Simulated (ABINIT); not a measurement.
# Al (Fm-3m) in ABINIT: settings compared

Aim: see how the results for Al move with the level of theory and the settings. Levels: BLYP+D2, LDA-PZ, HCTH407, PBE, OLYP. Tasks: equation of state, band structure.

All numbers are computed with ABINIT 10.8.3 (patched build); they aren't measurements. Logs are shortened: lines on timing, memory, paths and dates and some standing lists are left out, and cuts for length are marked. The log counts tension as positive stress, the text compression.

**The experiment to reproduce.**

“The interpretation of polycrystalline coherent inelastic neutron scattering from aluminium”, 2013, pmc:3831299 quotes, for a bulk crystal of Al: bulk modulus 76.9 GPa.

How close the calculation comes is told below.

## (1) The crystal as given

It takes space group Fm-3m (No. 225, cubic). Conventional cell: a = 4.050 Å, b = 4.050 Å, c = 4.050 Å, α = 90.00°, β = 90.00°, γ = 90.00°. Al (site symmetry m-3m) is surrounded by 12 Al at 2.86 Å.

## (2) Equation of state, BLYP+D2

run.abi

```
# Datasets: one volume each
ndtset 7
getwfk -1
scalecart1 3*0.9795861087
scalecart2 3*0.9864848297
scalecart3 3*0.9932883884
scalecart4 3*1.0000000000
scalecart5 3*1.0066227096
scalecart6 3*1.0131594038
scalecart7 3*1.0196128224

# Pseudopotentials
pp_dirpath "./"
pseudos "Al.GGA_PBE-JTH.xml"

# Structure
acell 5.4112434042 5.4112434042 5.4112434042
rprim
     0.0000000000     0.7071067812     0.7071067812
     0.7071067812     0.0000000000     0.7071067812
     0.7071067812     0.7071067812     0.0000000000
ntypat 1
znucl 13
natom 1
typat 1
xred
     0.0000000000     0.0000000000     0.0000000000

# Plane-wave basis
ecut 20.0
pawecutdg 40.0

# k points
kptopt 1
ngkpt 11 11 11
nshiftk 1
shiftk 0.0 0.0 0.0

# Exchange and correlation
ixc -106131
vdw_xc 5

# Bands and occupations
nband 6
occopt 3
tsmear 0.05 eV

# SCF cycle
nstep 100
tolvrs 1.0e-9

# Output
iomode 3
prtwf 1
prtden 0
prteig 0
prtebands 0
```

Potentials or basis: JTH PAW PBE v2.0.

The run is started by

```bash
$ abinit run.abi > log 2>&1
```

run.abo:

```text
.Version 10.8.3 of ABINIT
 DATASET    1 : space group Fm -3 m (#225); Bravais cF (face-center cubic)
================================================================================
 Values of the parameters that define the memory need for DATASET  1.
     intxc =       0    ionmov =       0      iscf =      17    lmnmax =       8
     lnmax =       4     mgfft =      24  mpssoang =       2    mqgrid =    3001
     natom =       1  nloc_mem =       2    nspden =       1   nspinor =       1
    nsppol =       1      nsym =      48    n1xccc =       1    ntypat =       1
    occopt =       3   xclevel =       2
       mpw =         462          nfft =       13824          nkpt =          56
 PAW method is used; the additional fine FFT grid is defined by:
   mgfftf=        32    nfftf =     32768
================================================================================
================================================================================
[... 71 lines left out ...]
 DATASET    7 : space group Fm -3 m (#225); Bravais cF (face-center cubic)
================================================================================
 Values of the parameters that define the memory need for DATASET  7.
     intxc =       0    ionmov =       0      iscf =      17    lmnmax =       8
     lnmax =       4     mgfft =      24  mpssoang =       2    mqgrid =    3001
     natom =       1  nloc_mem =       2    nspden =       1   nspinor =       1
    nsppol =       1      nsym =      48    n1xccc =       1    ntypat =       1
    occopt =       3   xclevel =       2
       mpw =         532          nfft =       13824          nkpt =          56
 PAW method is used; the additional fine FFT grid is defined by:
   mgfftf=        32    nfftf =     32768
================================================================================
================================================================================

--------------------------------------------------------------------------------
------------- Echo of variables that govern the present computation ------------
--------------------------------------------------------------------------------
 -outvars: echo values of preprocessed input variables --------
            acell      5.4112434042E+00  5.4112434042E+00  5.4112434042E+00 Bohr
              amu      2.69815390E+01
             ecut      2.00000000E+01 Hartree
           getwfk          -1
                       outvar_i_n : Printing only first  50 k-points.
              ixc     -106131
           jdtset        1    2    3    4    5    6    7
                       outvar_i_n : Printing only first  50 k-points.
         kptrlatt       11    0    0      0   11    0      0    0   11
          kptrlen1     5.83085676E+01
          kptrlen2     5.87192048E+01
          kptrlen3     5.91241776E+01
          kptrlen4     5.95236774E+01
          kptrlen5     5.99178855E+01
          kptrlen6     6.03069736E+01
          kptrlen7     6.06911048E+01
            natom           1
            nband           6
           ndtset           7
            ngfft          24      24      24
          ngfftdg          32      32      32
             nkpt          56
            nstep         100
             nsym          48
           ntypat           1
                       prtocc : prtvol=0, do not print more k-points.
           occopt           3
        pawecutdg      4.00000000E+01 Hartree
         pawxcdev           0
           prtden           0
        prtebands           0
           prteig           0
            rprim1     0.0000000000E+00  6.9267198023E-01  6.9267198023E-01
                       6.9267198023E-01  0.0000000000E+00  6.9267198023E-01
                       6.9267198023E-01  6.9267198023E-01  0.0000000000E+00
            rprim2     0.0000000000E+00  6.9755011263E-01  6.9755011263E-01
                       6.9755011263E-01  0.0000000000E+00  6.9755011263E-01
                       6.9755011263E-01  6.9755011263E-01  0.0000000000E+00
[... 38 lines left out ...]
solver: {iscf: 17, nstep: 100, nline: 4, wfoptalg: 10, }
tolerances: {tolvrs: 1.00E-09, }
...
[... 152 lines left out ...]
 getcut: wavevector=  0.0000  0.0000  0.0000  ngfft=  24  24  24
         ecut(hartree)=     20.000   => boxcut(ratio)=   2.23328

 getcut : COMMENT -
  Note that boxcut > 2.2 ; recall that boxcut=Gcut(box)/Gcut(sphere) = 2
  is sufficient for exact treatment of convolution.
  Such a large boxcut is a waste : you could raise ecut
  e.g. ecut=   24.937751 Hartrees makes boxcut=2

 Fine grid specifications (used for densities):

 getcut: wavevector=  0.0000  0.0000  0.0000  ngfft=  32  32  32
         ecut(hartree)=     40.000   => boxcut(ratio)=   2.10556
--------------------------------------------------------------------------------
[... 160 lines left out ...]
 getcut: wavevector=  0.0000  0.0000  0.0000  ngfft=  24  24  24
         ecut(hartree)=     20.000   => boxcut(ratio)=   2.21799

 getcut : COMMENT -
  Note that boxcut > 2.2 ; recall that boxcut=Gcut(box)/Gcut(sphere) = 2
  is sufficient for exact treatment of convolution.
  Such a large boxcut is a waste : you could raise ecut
  e.g. ecut=   24.597297 Hartrees makes boxcut=2

 Fine grid specifications (used for densities):

 getcut: wavevector=  0.0000  0.0000  0.0000  ngfft=  32  32  32
         ecut(hartree)=     40.000   => boxcut(ratio)=   2.09114
--------------------------------------------------------------------------------
[... 160 lines left out ...]
 getcut: wavevector=  0.0000  0.0000  0.0000  ngfft=  24  24  24
         ecut(hartree)=     20.000   => boxcut(ratio)=   2.20310

 getcut : COMMENT -
  Note that boxcut > 2.2 ; recall that boxcut=Gcut(box)/Gcut(sphere) = 2
  is sufficient for exact treatment of convolution.
  Such a large boxcut is a waste : you could raise ecut
  e.g. ecut=   24.268230 Hartrees makes boxcut=2

 Fine grid specifications (used for densities):

 getcut: wavevector=  0.0000  0.0000  0.0000  ngfft=  32  32  32
         ecut(hartree)=     40.000   => boxcut(ratio)=   2.07710
--------------------------------------------------------------------------------
[... 637 lines left out ...]
-Cartesian components of stress tensor (GPa)         [Pressure= -1.2677E+00 GPa]
- sigma(1 1)=  1.26774848E+00  sigma(3 2)=  0.00000000E+00
- sigma(2 2)=  1.26774848E+00  sigma(3 1)=  0.00000000E+00
- sigma(3 3)=  1.26774848E+00  sigma(2 1)=  0.00000000E+00

== END DATASET(S) ==============================================================
================================================================================

 -outvars: echo values of variables after computation  --------
            acell      5.4112434042E+00  5.4112434042E+00  5.4112434042E+00 Bohr
           etotal1    -2.0823702159E+00
           etotal2    -2.0826875775E+00
           etotal3    -2.0829040598E+00
           etotal4    -2.0830322684E+00
           etotal5    -2.0830841138E+00
           etotal6    -2.0830699379E+00
           etotal7    -2.0829999616E+00
            fcart1    -0.0000000000E+00 -0.0000000000E+00 -0.0000000000E+00
            fcart2    -0.0000000000E+00 -0.0000000000E+00 -0.0000000000E+00
            fcart3    -0.0000000000E+00 -0.0000000000E+00 -0.0000000000E+00
            fcart4    -0.0000000000E+00 -0.0000000000E+00 -0.0000000000E+00
            fcart5    -0.0000000000E+00 -0.0000000000E+00 -0.0000000000E+00
            fcart6    -0.0000000000E+00 -0.0000000000E+00 -0.0000000000E+00
            fcart7    -0.0000000000E+00 -0.0000000000E+00 -0.0000000000E+00
            rprim1     0.0000000000E+00  6.9267198023E-01  6.9267198023E-01
                       6.9267198023E-01  0.0000000000E+00  6.9267198023E-01
                       6.9267198023E-01  6.9267198023E-01  0.0000000000E+00
[... 17 lines left out ...]
                       7.2097514092E-01  7.2097514092E-01  0.0000000000E+00
           strten1    -1.6510480852E-04 -1.6510480852E-04 -1.6510480852E-04
                       0.0000000000E+00  0.0000000000E+00  0.0000000000E+00
           strten2    -1.1690707399E-04 -1.1690707399E-04 -1.1690707399E-04
                       0.0000000000E+00  0.0000000000E+00  0.0000000000E+00
           strten3    -7.4844437381E-05 -7.4844437381E-05 -7.4844437381E-05
                       0.0000000000E+00  0.0000000000E+00  0.0000000000E+00
           strten4    -3.8315914861E-05 -3.8315914861E-05 -3.8315914861E-05
                       0.0000000000E+00  0.0000000000E+00  0.0000000000E+00
           strten5    -6.7978828832E-06 -6.7978828832E-06 -6.7978828832E-06
                       0.0000000000E+00  0.0000000000E+00  0.0000000000E+00
           strten6     2.0188128463E-05  2.0188128463E-05  2.0188128463E-05
                       0.0000000000E+00  0.0000000000E+00  0.0000000000E+00
           strten7     4.3089894969E-05  4.3089894969E-05  4.3089894969E-05
                       0.0000000000E+00  0.0000000000E+00  0.0000000000E+00
 Calculation completed.
```

It took 27 s on 1 thread of Arm Neoverse V1, shared host; peak memory 0.11 GiB.

Results:

* Equilibrium volume: 17.03 Å³/atom
* Bulk modulus: 42 GPa
* Pressure derivative of the bulk modulus: 6.6

Energy against volume, from the lowest point:
| volume (Å³/atom) | energy (meV/atom) |
| --- | --- |
| 15.607 | 19.43 |
| 15.939 | 10.79 |
| 16.271 | 4.90 |
| 16.603 | 1.41 |
| 16.935 | 0.00 |
| 17.267 | 0.39 |
| 17.599 | 2.29 |

Caveat: pressures at fixed basis lie under the slope of the energies; the PAW data sets were made with another functional, which shifts forces and pressure a little.

## (3) Band structure, LDA-PZ

run.abi

```
# Datasets: ground state, then fixed potential
ndtset 2

# Pseudopotentials
pp_dirpath "./"
pseudos "Al.upf"

# Structure
acell 5.4112434042 5.4112434042 5.4112434042
rprim
     0.0000000000     0.7071067812     0.7071067812
     0.7071067812     0.0000000000     0.7071067812
     0.7071067812     0.7071067812     0.0000000000
ntypat 1
znucl 13
natom 1
typat 1
xred
     0.0000000000     0.0000000000     0.0000000000

# Plane-wave basis
ecut 22.0

# Exchange and correlation
ixc 2

# Bands and occupations
occopt 3
tsmear 0.05 eV

# SCF cycle
nstep 100

# Output
iomode 3
prtwf 0
prteig 0
prtebands 0
prtden1 1

# Dataset 1
kptopt1 1
ngkpt1 11 11 11
nshiftk1 1
shiftk1 0.0 0.0 0.0
nband1 6
tolvrs1 1.0e-10

# Dataset 2: bands along G-X-W-K-G-L-U-W-L-K
iscf2 -2
getden2 1
nband2 10
nbdbuf2 2
tolwfr2 1.0e-12
kptopt2 -9
ndivsm2 6
prteig2 1
prtvol2 -3
kptbounds2
     0.0000000000     0.0000000000     0.0000000000
     0.5000000000     0.0000000000     0.5000000000
     0.5000000000     0.2500000000     0.7500000000
     0.3750000000     0.3750000000     0.7500000000
     0.0000000000     0.0000000000     0.0000000000
     0.5000000000     0.5000000000     0.5000000000
     0.6250000000     0.2500000000     0.6250000000
     0.5000000000     0.2500000000     0.7500000000
     0.5000000000     0.5000000000     0.5000000000
     0.3750000000     0.3750000000     0.7500000000
```

Potentials or basis: PseudoDojo NC SR LDA v0.4.1 standard.

The run is started by

```bash
$ abinit run.abi > log 2>&1
```

Run time: 11 s. Hardware: 1 thread of Arm Neoverse V1, shared host; peak memory 0.11 GiB.

Results (log left out):

* Free energy: -64.3357 eV
* Pressure: -3.9 GPa
* Band gap on the k mesh: none (metal or under the smearing width)
* Valence electrons inside the program's atomic spheres: Al 0.89 (radii [1.0584] Å)

Levels at the corners of the path, in eV from the Fermi level:
| point | band 1 | band 2 | band 3 | band 4 | band 5 | band 6 |
| --- | --- | --- | --- | --- | --- | --- |
| Γ | -11.08 | 12.53 | 12.53 | 12.53 | 13.75 | 13.75 |
| X | -2.90 | -1.63 | 5.30 | 5.48 | 5.48 | 8.86 |
| W | -0.83 | -0.83 | 0.21 | 0.93 | 15.67 | 15.67 |
| K | -1.87 | -1.34 | -0.47 | 6.44 | 8.12 | 15.45 |
| Γ | -11.08 | 12.53 | 12.53 | 12.53 | 13.75 | 13.75 |
| L | -4.54 | -4.41 | 11.13 | 11.13 | 11.40 | 11.40 |
| U | -1.87 | -1.34 | -0.47 | 6.44 | 8.12 | 15.45 |
| W | -0.83 | -0.83 | 0.21 | 0.93 | 15.67 | 15.67 |
| L | -4.54 | -4.41 | 11.13 | 11.13 | 11.40 | 11.40 |
| K | -1.87 | -1.34 | -0.47 | 6.44 | 8.12 | 15.45 |

## (4) Equation of state, HCTH407

run.abi

```
# Datasets: one volume each
ndtset 7
getwfk -1
scalecart1 3*0.9795861087
scalecart2 3*0.9864848297
scalecart3 3*0.9932883884
scalecart4 3*1.0000000000
scalecart5 3*1.0066227096
scalecart6 3*1.0131594038
scalecart7 3*1.0196128224

# Pseudopotentials
pp_dirpath "./"
pseudos "Al.GGA_PBE-JTH.xml"

# Structure
acell 2.8635066922 2.8635066922 2.8635066922 Angstrom
rprim
     0.0000000000     0.7071067812     0.7071067812
     0.7071067812     0.0000000000     0.7071067812
     0.7071067812     0.7071067812     0.0000000000
ntypat 1
znucl 13
natom 1
typat 1
xred
     0.0000000000     0.0000000000     0.0000000000

# Plane-wave basis
ecut 20.0
pawecutdg 40.0

# k points
kptopt 1
ngkpt 11 11 11
nshiftk 1
shiftk 0.0 0.0 0.0

# Exchange and correlation
ixc 27

# Bands and occupations
nband 6
occopt 3
tsmear 0.05 eV

# SCF cycle
nstep 100
tolvrs 1.0e-9

# Output
iomode 3
prtwf 1
prtden 0
prteig 0
prtebands 0
enunit 2
```

Potentials or basis: JTH PAW PBE v2.0.

The run is started by

```bash
$ abinit run.abi > log 2>&1
```

Run time: 40 s. Hardware: 1 thread of Arm Neoverse V1, shared host; peak memory 0.11 GiB.

The run converged. Its results:

* Equilibrium volume: 14.92 Å³/atom (rough: see the caveat)
* Bulk modulus: 125 GPa (rough)

Energy against volume, from the lowest point:
```csv
volume (Å³/atom),energy (meV/atom)
15.607,0.00
15.939,12.77
16.271,29.57
16.603,49.99
16.935,73.63
17.267,100.14
17.599,129.18
```

Caveat: pressures at fixed basis lie under the slope of the energies; the minimum lies near or beyond the end of the volumes run; the PAW data sets were made with another functional, which shifts forces and pressure a little.

## (5) Equation of state, PBE

run.abi

```
ndtset 7
getwfk -1
scalecart1 3*0.9795861087
scalecart2 3*0.9864848297
scalecart3 3*0.9932883884
scalecart4 3*1.0000000000
scalecart5 3*1.0066227096
scalecart6 3*1.0131594038
scalecart7 3*1.0196128224

pp_dirpath "./"
pseudos "Al.upf"

acell 2.8635066922 2.8635066922 2.8635066922 Angstrom
rprim
     0.0000000000     0.7071067812     0.7071067812
     0.7071067812     0.0000000000     0.7071067812
     0.7071067812     0.7071067812     0.0000000000
ntypat 1
znucl 13
natom 1
typat 1
xred
     0.0000000000     0.0000000000     0.0000000000

ecut 20.0

kptopt 1
ngkpt 11 11 11
nshiftk 1
shiftk 0.0 0.0 0.0

ixc 11

nband 6
occopt 3
tsmear 0.00183747

nstep 100
tolvrs 1.0e-10

iomode 3
prtwf 1
prtden 0
prteig 0
prtebands 0
enunit 1
```

Potentials or basis: PseudoDojo NC SR PBE v0.4 stringent.

The run is started by

```bash
$ abinit run.abi > log 2>&1
```

Run time: 21 s. Hardware: 1 thread of Arm Neoverse V1, shared host; peak memory 0.11 GiB.

The run converged. Its results:

```yaml
Equilibrium_volume: 16.46 Å³/atom
Bulk_modulus: 80 GPa
Pressure_derivative_of_the_bulk_modulus: 4.5
```

Energy against volume, from the lowest point:
```tsv
volume (Å³/atom)	energy (meV/atom)
15.607	11.94
15.939	4.14
16.271	0.29
16.603	0.00
16.935	2.90
17.267	8.65
17.599	16.94
```

Caveat: pressures at fixed basis lie under the slope of the energies.

## (6) Equation of state, OLYP

run.abi: that of step 5 with these lines changed.

```diff
@@ -11,3 +11,3 @@
 pp_dirpath "./"
-pseudos "Al.upf"
+pseudos "Al.GGA_PBE-JTH.xml"
 
@@ -26,2 +26,3 @@
 ecut 20.0
+pawecutdg 40.0
 
@@ -32,3 +33,3 @@
 
-ixc 11
+ixc -110131
 
@@ -36,6 +37,6 @@
 occopt 3
-tsmear 0.00183747
+tsmear 0.05 eV
 
 nstep 100
-tolvrs 1.0e-10
+tolvrs 1.0e-9
```

Potentials or basis: JTH PAW PBE v2.0.

The run is started by

```bash
$ abinit run.abi > log 2>&1
```

Run time: 23 s. Hardware: 1 thread of Arm Neoverse V1, shared host; peak memory 0.11 GiB.

The run converged. Its results:

```yaml
Equilibrium_volume: 16.15 Å³/atom
Bulk_modulus: 87 GPa
Pressure_derivative_of_the_bulk_modulus: 4.3
```

Energy against volume, from the lowest point:
```
volume (Å³/atom)  energy (meV/atom)
          15.607               4.99
          15.939               0.52
          16.271               0.00
          16.603               3.06
          16.935               9.32
          17.267              18.46
          17.599              30.15
```

Caveat: pressures at fixed basis lie under the slope of the energies; the PAW data sets were made with another functional, which shifts forces and pressure a little.

## (7) For comparison

An earlier run on the cell as given: functional PBE; potentials or basis JTH PAW PBE v2.0; cutoff 544 eV; k mesh 11 × 11 × 11; occupations fermi-dirac, width 0.05 eV; no spin polarisation.

* Pressure: -0.6 GPa
* Band gap on the k mesh: none (metal or under the smearing width)
* Valence electrons inside the program's atomic spheres: Al 0.73 (radii [1.0074] Å)

## (8) Overview

```tsv
task	level	potentials or basis	cutoff (eV)	fine-grid cutoff	gap on the mesh (eV)	pressure (GPa)	V0 of scaled cells (Å³/atom)	B0 (GPa)
equation of state	BLYP+D2	JTH PAW PBE v2.0	544	1088.46 eV	-	-	17.03	42
band structure	LDA-PZ	PseudoDojo NC SR LDA v0.4.1 standard	599	-	none	-3.9	-	-
equation of state	HCTH407	JTH PAW PBE v2.0	544	1088.46 eV	-	-	-	-
equation of state	PBE	PseudoDojo NC SR PBE v0.4 stringent	544	-	-	-	16.46	80
equation of state	OLYP	JTH PAW PBE v2.0	544	1088.46 eV	-	-	16.15	87
single point	PBE	JTH PAW PBE v2.0	544	1088.46 eV	none	-0.6	-	-
```

Alike in all rows: no spin polarisation; cell as given; k mesh 11 × 11 × 11; smearing fermi-dirac 0.05 eV.

Caveats: pressures at fixed basis lie under the slope of the energies (some runs); the PAW data sets were made with another functional, which shifts forces and pressure a little (some runs); the minimum lies near or beyond the end of the volumes run (some runs).

Absolute energies hang on the potentials; compare differences alone.

## (9) How close it comes

Step 2. Measured bulk modulus of Al: 76.9 GPa (quoted in “The interpretation of polycrystalline coherent inelastic neutron scattering from aluminium”, 2013, pmc:3831299). This calculation gives 42 GPa (-44.8 %). So large a miss can be the level of theory's own, or it may mean another phase, state or a wrong row. The fit is for a static lattice scaled at fixed shape and fixed fractional positions. The cell as given is a measured one (16.60 Å³/atom); BLYP+D2 puts the equilibrium volume +2.5 % from it, thermal expansion not counted.

Step 5. Against the measured bulk modulus of Al, 76.9 GPa (quoted in “The interpretation of polycrystalline coherent inelastic neutron scattering from aluminium”, 2013, pmc:3831299), the calculated 80 GPa is off by +3.6 %. The fit is for a static lattice scaled at fixed shape and fixed fractional positions. The cell as given is a measured one (16.60 Å³/atom); PBE puts the equilibrium volume -0.8 % from it, thermal expansion not counted.

Step 6. Against the measured bulk modulus of Al, 76.9 GPa (quoted in “The interpretation of polycrystalline coherent inelastic neutron scattering from aluminium”, 2013, pmc:3831299), the calculated 87 GPa is off by +13.2 %. The fit is for a static lattice scaled at fixed shape and fixed fractional positions. The cell as given is a measured one (16.60 Å³/atom); OLYP puts the equilibrium volume -2.7 % from it, thermal expansion not counted.
